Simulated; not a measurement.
## Relaxation of LiAu

The calculation used DFT PBE, scalar-relativistic, plane waves, PAW. (420 eV cutoff, 14×14×14 k-mesh, Gaussian smearing of 0.10 eV, no spin polarisation)

What was changed: relaxed at 30 GPa.

Spin–orbit coupling is left out, which can shift energies with elements as heavy as these.

Other phases may be more stable at this pressure.

Input:

```yaml
crystal:
  lattice:
    - [2.8728723724, 0.0, 0.0]
    - [0.0, 2.8728723724, 0.0]
    - [0.0, 0.0, 2.8728723724]
  atoms:
    - { symbol: Li, position: [0.0, 0.0, 0.0] }
    - { symbol: Au, position: [0.5, 0.5, 0.5] }
basis:
  ecutwfc: 420
kpoints:
  mp_grid: { grid: [14, 14, 14] }
hamiltonian:
  xc: pbe
scf:
  occupations: { method: gaussian, width: 0.1 }
output:
  forces: true
  stress: true
  eigenvalues: true
relax:
  adjacent_minimum: "off"
  f_tol: 0.008
  max_steps: 50
  cell: { stress_tol: 0.08, p_target: 30.0 }
```

F is the free energy. Steps run on the plane waves of an earlier cell, but the last one, and at times one on the way, on a freshly chosen basis, so a repeated geometry can differ a little in energy. The relaxation lowers the enthalpy F + PV at the target pressure, so F itself can rise.

Steps:

```
step F − F(1) (eV) largest force component (eV/Å) V (Å³/atom) P (GPa)
   1         0.0000                           0.000       11.855    27.39
   2         0.0935                           0.000       11.601    31.57
   3         0.0573                           0.000       11.695    29.97
   4         0.0574                           0.000       11.695    29.97
```

Relaxed structure:

```xyz
2
Lattice="2.8598 0.0000 0.0000 0.0000 2.8598 0.0000 0.0000 0.0000 2.8598" Properties=species:S:1:pos:R:3 pbc="T T T"
Li    0.0000    0.0000    0.0000
Au    1.4299    1.4299    1.4299
```

It takes space group Pm-3m (No. 221, cubic). The conventional cell has a = 2.860 Å, b = 2.860 Å, c = 2.860 Å, α = 90.00°, β = 90.00°, γ = 90.00°. Li (site symmetry m-3m) has 8 Au at 2.48 Å as nearest neighbours. Au (site symmetry m-3m) has 8 Li at 2.48 Å as nearest neighbours.

The run converged. The run took roughly 6 core-seconds.